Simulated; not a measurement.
# LiO (P4/mmm): notebook, part 2 of 2

## Step 5: Band structure, revPBE

Contents of input.yaml:

```yaml
crystal:
  lattice:
    - [2.671606, 0.0, 0.0]
    - [0.0, 2.671606, 0.0]
    - [0.0, 0.0, 2.131882]
  atoms:
    - { symbol: O, position: [0.5, 0.5, 0.5] }
    - { symbol: Li, position: [0.0, 0.0, 0.0] }
hamiltonian:
  xc: revpbe
  pseudopotentials: { kind: paw }
kpoints:
  mp_grid: { grid: [10, 10, 12] }
  band_path:
    path:
      - [[0.0, 0.0, 0.0], [0.0, 0.5, 0.0], [0.5, 0.5, 0.0], [0.0, 0.0, 0.0], [0.0, 0.0, 0.5], [0.0, 0.5, 0.5], [0.5, 0.5, 0.5], [0.0, 0.0, 0.5]]
      - [[0.0, 0.5, 0.0], [0.0, 0.5, 0.5]]
      - [[0.5, 0.5, 0.0], [0.5, 0.5, 0.5]]
    npoints: 14
scf:
  occupations: { method: fermi_dirac, width: 0.05 }
  n_extra_bands: 6
output:
  forces: true
  stress: true
  eigenvalues: true
  fatbands: false
  write_density: true
  write_potential: true
  elf: true
  volumetric_format: npy
```

Potentials or basis: built-in PAW.

The run is started by

```
dft run input.yaml --threads 2 --pin off --max-ram 5632MiB --backend cpu --events-out ev --progress --plain --runs-dir out
```

The log of the run:

```text
Warning: RAYON_NUM_THREADS=2 ignored (pool sized by the plan → 2); use --threads N
scf.n_extra_bands = 6 over 5 filled bands (N_el = 9.0): the run solves 11 bands
Engine: dft, x86_64-unknown-linux-gnu
Pseudopotentials: kind: paw
Pseudopotential: O, paw, valence charge 6, recommended cutoff 420 eV (normal), O.paw
Pseudopotential: Li, paw, valence charge 3, recommended cutoff 420 eV (normal), Li.paw
Functional definition: revPBE
  parameter kappa = 1.245
  parameter beta = 0.06672455060314922
  exchange = pbe_x(kappa = kappa, mu = beta*pi^2/3)
  correlation = pbe_c(beta = beta)
Crystal: 2 atoms, lattice volume = 15.216 Å³
Basis set: ecut = 420 eV, 315 PW (Γ), exchange–correlation on 36×36×30 points (8 copies of the dense FFT grid, shifted against one another)
Bands: 11, of which v1, the nominal top of the filled ones, is band 5 counted from 1 (4 counted from 0)
Symmetry: 16 space group operations
Space group: P4/mmm (ITA 123), of the structure as read, at distance tolerance 2.5e-5 Å
k-points: 147 of 1200
Non-local potential: O, projectors of the file, l = 0: 2, l = 1: 2, l = 2: 1
Non-local potential: Li, projectors of the file, l = 0: 3, l = 1: 2, l = 2: 1
PAW form: soft (Blöchl's): semilocal exchange-correlation on the pseudo side does not see the compensation charge
PAW frozen core: O, regenerated for the run's functional, and the local potential with it (the file was generated under x = pbe(κ = 0.804, μ = 0.2195149727645171), c = pbe(β = 0.06672455060314922))
PAW one-centre angular grid: O, 110 points (default); XC on 64 Gauss nodes
PAW one-centre angular grid: Li, 110 points (default); XC on 64 Gauss nodes
Initial density: superposition of atomic densities (neutral atoms: chi_scale 0, normalization atom), corrected by the library's trained network
Initial wavefunctions: pseudopotential atomic-orbital guess
Functional: x = revpbe(κ = 1.245, μ = 0.2195149727645171), c = pbe(β = 0.06672455060314922)
SCF iter   1: F=—  HF=-773.449614 eV  |F-HF|=—  |Δ(HF+E_count)|=         —  Δρ=1.87e-2  dr2=1.43e-2  ethr=1.77e-3  ⟨swp⟩=5.3  Hψ=9161  notcnv=0  defer=18
[... 8 lines left out ...]
NSCF: frozen V_eff on 129 k-points
SCF converged after 7 iterations
Free energy (F): -773.445872 eV
Harris-Foulkes:  -773.445872 eV  (|F-HF|=1.13e-9)
Internal energy: -773.436721 eV  (E = F + TS)
E sigma→0 (E₀):  -773.441296 eV
Entropy (-TS):   -0.009151 eV (-4.576 meV/atom)
Fermi energy:    4.673046 eV
--- Per-component energies (eV) ---
  E_band       = -91.251043
  E_kinetic    = 195.295041
  E_local      = -386.176611  (includes V_loc(G=0)·N_el)
  E_nonlocal   = 14.572489
  E_hartree    = 120.014500
  E_xc         = -84.948794
  E_vxc        = -108.219573  (∫ρ·V_xc dr)
  E_paw        = -179.488630  (= ΣΔE_a)
  E_vpaw       = -46.754363  (= ΣTr[D̂ρ^β])
  E_aug_tail   = 0.002257  (compensation charges beyond the density's cutoff)
  E_ewald      = -452.691499
  E_core_change = -0.015474  (= ΣΔE_core)
  E_smearing   = -0.009151  (= −TS)
  E_closure    = -0.000000  (closes the sum)
  Σ components = -773.445872   (vs F -773.445872, Δ=0.00e0)
--- Forces (eV/Å), atoms counted from 1 ---
  atom   1  O      0.00000000     0.00000000     0.00000000
  atom   2  Li    -0.00000000     0.00000000     0.00000000
  max |Σ_I F_I| component: 2.33e-29 eV/Å
--- Stress (GPa, compression-positive) ---
        4.081427       0.000000       0.000000
        0.000000       4.081427       0.000000
        0.000000       0.000000      -1.610301
  P = ⅓ Tr σ = 2.1842 GPa (21.842 kbar)
--- Band table (eV; the first three rows and the last of 147) ---
  k-point 0: bands = ["-39.3533", "-13.7622", "3.3453", "3.3453", "6.5213", "13.2890", "19.5497", "23.8406", "23.8406", "26.7527", "31.6137"]
  k-point 1: bands = ["-39.3397", "-13.6416", "3.4371", "3.4371", "5.9558", "13.3619", "19.7769", "23.8720", "23.8720", "25.8961", "32.9202"]
  k-point 2: bands = ["-39.3024", "-13.2928", "3.6960", "3.6960", "4.5271", "13.4898", "20.4582", "23.9299", "23.9299", "24.4059", "35.7377"]
  k-point 146: bands = ["-39.1011", "-10.1534", "0.5021", "2.8798", "2.8798", "13.8883", "15.3110", "15.3110", "28.8457", "28.8457", "30.5895"]
```

bands.tsv:

```text
# k_distance	band_0	band_1	band_2	band_3	band_4	band_5	band_6	band_7	band_8	band_9	band_10
# fermi_ev = 4.673046
# lock_threshold_ev = 1e-6
[... 142 lines left out ...]
11.924256	-43.826720	-15.631743	-2.741014	-2.741014	-2.397061	9.868371	12.127720	12.127720	25.192045	25.192045	26.209363
12.029515	-43.809136	-15.382433	-2.982320	-2.446535	-2.446535	9.648936	11.667926	11.667926	24.786546	24.786546	26.083504
12.134774	-43.794427	-15.159692	-3.476618	-2.184210	-2.184210	9.466121	11.254415	11.254415	24.500214	24.500214	26.000839
12.240033	-43.783344	-14.981880	-3.853332	-1.975363	-1.975363	9.328955	10.924759	10.924759	24.312403	24.312403	25.950746
12.345292	-43.776456	-14.866470	-4.089964	-1.840106	-1.840106	9.243995	10.711719	10.711719	24.206694	24.206694	25.924509
12.450550	-43.774122	-14.826412	-4.170959	-1.793200	-1.793200	9.215208	10.637982	10.637982	24.172640	24.172640	25.916423
```

rho_z.tsv:

```text
# z_ang	rho[e/angstrom^3]
# format = dft-planar-average/11
# lattice	2.671606000	0.000000000	0.000000000
# lattice	0.000000000	2.671606000	0.000000000
# lattice	0.000000000	0.000000000	2.131882000
# sites	2
# site	8	1.335803000	1.335803000	1.065941000
# site	3	0.000000000	0.000000000	0.000000000
0.000000	5.870686e-1
0.142125	5.221182e-1
0.284251	3.954182e-1
0.426376	3.365293e-1
0.568502	4.184709e-1
0.710627	6.134827e-1
0.852753	8.442748e-1
0.994878	1.012215e0
1.137004	1.012215e0
1.279129	8.442748e-1
1.421255	6.134827e-1
1.563380	4.184709e-1
1.705506	3.365293e-1
1.847631	3.954182e-1
1.989757	5.221182e-1
```

Run time: 0.92 s. Hardware: 2 threads of Intel Xeon 6975P-C (Granite Rapids), shared host; peak memory 0.3 GiB.

What came out:

* Free energy: -773.4459 eV
* Pressure: 2.2 GPa
* Band gap on the k mesh: none (metal or under the smearing width)

Stress tensor (GPa, compression positive):
```
 4.08  0.00  0.00
 0.00  4.08  0.00
 0.00  0.00 -1.61
```

Levels at the corners of the path, in eV from the Fermi level:
| point | band 1 | band 2 | band 3 | band 4 | band 5 | band 6 | band 7 | band 8 |
| --- | --- | --- | --- | --- | --- | --- | --- | --- |
| Γ | -44.03 | -18.44 | -1.33 | -1.33 | 1.85 | 8.62 | 14.88 | 19.17 |
| X | -43.99 | -17.90 | -4.61 | -0.73 | 2.06 | 9.57 | 14.46 | 16.07 |
| M | -43.96 | -17.12 | -4.52 | -4.52 | 2.23 | 11.52 | 14.47 | 14.47 |
| Γ | -44.03 | -18.44 | -1.33 | -1.33 | 1.85 | 8.62 | 14.88 | 19.17 |
| Z | -43.82 | -16.06 | -5.37 | 0.23 | 0.23 | 8.77 | 16.78 | 18.75 |
| R | -43.80 | -15.37 | -5.04 | -2.92 | 0.53 | 12.64 | 12.92 | 15.52 |
| A | -43.77 | -14.83 | -4.17 | -1.79 | -1.79 | 9.22 | 10.64 | 10.64 |
| Z | -43.82 | -16.06 | -5.37 | 0.23 | 0.23 | 8.77 | 16.78 | 18.75 |
| X | -43.99 | -17.90 | -4.61 | -0.73 | 2.06 | 9.57 | 14.46 | 16.07 |
| R | -43.80 | -15.37 | -5.04 | -2.92 | 0.53 | 12.64 | 12.92 | 15.52 |
| M | -43.96 | -17.12 | -4.52 | -4.52 | 2.23 | 11.52 | 14.47 | 14.47 |
| A | -43.77 | -14.83 | -4.17 | -1.79 | -1.79 | 9.22 | 10.64 | 10.64 |

Caveat: the pressure holds a Pulay correction of +0.7 GPa for the finite cutoff; an odd number of electrons without spin polarisation forces a metal; a magnetic or distorted state may lie lower; the PAW data sets come from PBE, with cores solved anew for the run's functional, which leaves a small shift of forces and pressure.

## Step 6: Band structure, BLYP

input.yaml, as its differences from that of step 5:

```diff
@@ -9,3 +9,3 @@
 hamiltonian:
-  xc: revpbe
+  xc: blyp
   pseudopotentials: { kind: paw }
@@ -27,5 +27 @@
   fatbands: false
-  write_density: true
-  write_potential: true
-  elf: true
-  volumetric_format: npy
```

Potentials or basis: built-in PAW.

The run is started by

```
dft run input.yaml --threads 2 --pin off --max-ram 5632MiB --backend cpu --events-out ev --progress --plain --runs-dir out
```

Run time: 0.77 s. Hardware: 2 threads of Intel Xeon 6975P-C (Granite Rapids), shared host; peak memory 0.3 GiB.

The run converged. Its results:

* Free energy: -774.1167 eV
* Pressure: 1.2 GPa
* Band gap on the k mesh: none (metal or under the smearing width)

Stress tensor (GPa, compression positive):
```
 2.88  0.00  0.00
 0.00  2.88  0.00
 0.00  0.00 -2.30
```

Levels at the corners of the path, in eV from the Fermi level:
```tsv
point	band 1	band 2	band 3	band 4	band 5	band 6	band 7	band 8	band 9
Γ	-44.44	-18.27	-1.34	-1.34	1.83	8.74	15.12	18.90	18.90
X	-44.41	-17.73	-4.58	-0.74	2.05	9.64	14.47	15.86	25.24
M	-44.38	-16.95	-4.49	-4.49	2.21	11.55	14.42	14.42	24.20
Γ	-44.44	-18.27	-1.34	-1.34	1.83	8.74	15.12	18.90	18.90
Z	-44.24	-15.89	-5.30	0.21	0.21	8.75	16.86	18.54	18.54
R	-44.21	-15.20	-4.98	-2.93	0.51	12.54	13.07	15.50	19.19
A	-44.19	-14.64	-4.12	-1.80	-1.80	9.15	10.69	10.69	24.15
Z	-44.24	-15.89	-5.30	0.21	0.21	8.75	16.86	18.54	18.54
X	-44.41	-17.73	-4.58	-0.74	2.05	9.64	14.47	15.86	25.24
R	-44.21	-15.20	-4.98	-2.93	0.51	12.54	13.07	15.50	19.19
M	-44.38	-16.95	-4.49	-4.49	2.21	11.55	14.42	14.42	24.20
A	-44.19	-14.64	-4.12	-1.80	-1.80	9.15	10.69	10.69	24.15
```

Caveat: the pressure holds a Pulay correction of +0.9 GPa for the finite cutoff; an odd number of electrons without spin polarisation forces a metal; a magnetic or distorted state may lie lower; the PAW data sets come from PBE, with cores solved anew for the run's functional, which leaves a small shift of forces and pressure.

## Step 7: Band structure, r2SCAN

input.yaml, as its differences from that of step 6:

```diff
@@ -9,3 +9,3 @@
 hamiltonian:
-  xc: blyp
+  xc: r2scan
   pseudopotentials: { kind: paw }
```

The run is started by

```
dft run input.yaml --threads 2 --pin off --max-ram 5632MiB --backend cpu --events-out ev --progress --plain --runs-dir out
```

Run time: 1.3 s. Hardware: 2 threads of Intel Xeon 6975P-C (Granite Rapids), shared host; peak memory 0.33 GiB.

It converged, with:

```yaml
Free_energy: -773.2491 eV
Pressure: -5.7 GPa
Band_gap_on_the_k_mesh: none (metal or under the smearing width)
```

Stress tensor (GPa, compression positive):
```
 -0.95   0.00   0.00
  0.00  -0.95   0.00
  0.00   0.00 -15.30
```

Levels at the corners of the path, in eV from the Fermi level:
| point | band 1 | band 2 | band 3 | band 4 | band 5 | band 6 | band 7 | band 8 |
| --- | --- | --- | --- | --- | --- | --- | --- | --- |
| Γ | -45.16 | -19.46 | -1.47 | -1.47 | 2.10 | 9.39 | 15.72 | 20.26 |
| X | -45.12 | -18.93 | -4.81 | -0.86 | 2.33 | 10.35 | 15.46 | 16.96 |
| M | -45.09 | -18.15 | -4.70 | -4.70 | 2.51 | 12.30 | 15.45 | 15.45 |
| Γ | -45.16 | -19.46 | -1.47 | -1.47 | 2.10 | 9.39 | 15.72 | 20.26 |
| Z | -44.96 | -17.01 | -5.50 | 0.14 | 0.14 | 9.55 | 17.94 | 19.72 |
| R | -44.93 | -16.32 | -5.15 | -3.06 | 0.46 | 13.55 | 13.71 | 16.56 |
| A | -44.91 | -15.76 | -4.28 | -1.95 | -1.95 | 9.96 | 11.39 | 11.39 |
| Z | -44.96 | -17.01 | -5.50 | 0.14 | 0.14 | 9.55 | 17.94 | 19.72 |
| X | -45.12 | -18.93 | -4.81 | -0.86 | 2.33 | 10.35 | 15.46 | 16.96 |
| R | -44.93 | -16.32 | -5.15 | -3.06 | 0.46 | 13.55 | 13.71 | 16.56 |
| M | -45.09 | -18.15 | -4.70 | -4.70 | 2.51 | 12.30 | 15.45 | 15.45 |
| A | -44.91 | -15.76 | -4.28 | -1.95 | -1.95 | 9.96 | 11.39 | 11.39 |

Caveat: an odd number of electrons without spin polarisation forces a metal; a magnetic or distorted state may lie lower; the PAW data sets come from PBE, with cores solved anew for the run's functional, which leaves a small shift of forces and pressure.

## Step 8: The runs side by side

```tsv
level	cutoff (eV)	gap on the mesh (eV)	pressure (GPa)
PBE	420	none	-1.4
PBEsol	420	none	-5.6
RPBE	420	none	3.0
revPBE	420	none	2.2
BLYP	420	none	1.2
r2SCAN	500	none	-5.7
```

Alike in all rows: task band structure; potentials or basis built-in PAW; no spin polarisation; cell as given; k mesh 10 × 10 × 12; smearing fermi-dirac 0.05 eV.

Every run on the cell as given and a fine mesh finds a metal. The pressure there spans -5.7 GPa (r2SCAN) to 3.0 GPa (RPBE); a positive pressure means that this level wants a larger cell, a negative one a smaller.

Caveats: an odd number of electrons without spin polarisation forces a metal; a magnetic or distorted state may lie lower; the PAW data sets come from PBE, with cores solved anew for the run's functional, which leaves a small shift of forces and pressure (some runs).

Total energies depend on the potentials used, so only differences within one code and one set of settings carry meaning.
